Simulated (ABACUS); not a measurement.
## ScS in ABACUS: tuning mixing type

Input of the first run (mixing type broyden); the others differ in this setting and in those tied to it:

INPUT

```
INPUT_PARAMETERS
suffix              ScS
calculation         scf
basis_type          lcao
pseudo_dir          ./
orbital_dir         ./
symmetry            1
dft_functional      GGA_X_RPBE+GGA_C_PBE
ecutwfc             100
pseudo_rcut         10
nspin               1
nbands              13
ks_solver           genelpa
smearing_method     gauss
smearing_sigma      0.00734986
scf_thr             1e-07
scf_nmax            60
mixing_type         broyden
mixing_beta         0.7
cal_force           1
cal_stress          1
out_mul             1
```

Contents of STRU:

```
ATOMIC_SPECIES
Sc 44.9559 Sc.upf
S 32.0600 S.upf

NUMERICAL_ORBITAL
Sc_confined-atom_8au_3s2p2d1f.orb
S_confined-atom_7au_2s2p1d.orb

LATTICE_CONSTANT
1.8897261246

LATTICE_VECTORS
0.0000000000 2.5830000000 2.5830000000
2.5830000000 0.0000000000 2.5830000000
2.5830000000 2.5830000000 0.0000000000

ATOMIC_POSITIONS
Direct

Sc
0.0
1
0.5000000000 0.5000000000 0.5000000000 1 1 1

S
0.0
1
0.0000000000 0.0000000000 0.0000000000 1 1 1
```

File KPT:

```
K_POINTS
0
Gamma
8 8 8 0 0 0
```

Potentials or basis: PseudoDojo NC SR 0.4.1 PBE standard, DZP LCAO (the cutoffs set its grid).

Command:

```bash
$ OMP_NUM_THREADS=1 mpirun -np 4 abacus > log
```

Hardware: 4 MPI ranks on AMD EPYC 9R45 96-Core Processor (Zen 5), with other jobs on the host.

```
mixing type  energy less the last converged row (meV/atom)  SCF cycles  wall time (s)
    broyden                                           0.00           8              4
      pulay                                           0.00           8            3.9
      plain                                           0.00          37             15
```

Fastest here: pulay (3.9 s), level within noise with broyden; slowest of those that converged: plain (15 s). These are single runs, one after another on one machine, so differences under about a fifth mean little.

Caveat: the atomic orbitals were generated for these runs and aren't a published set.
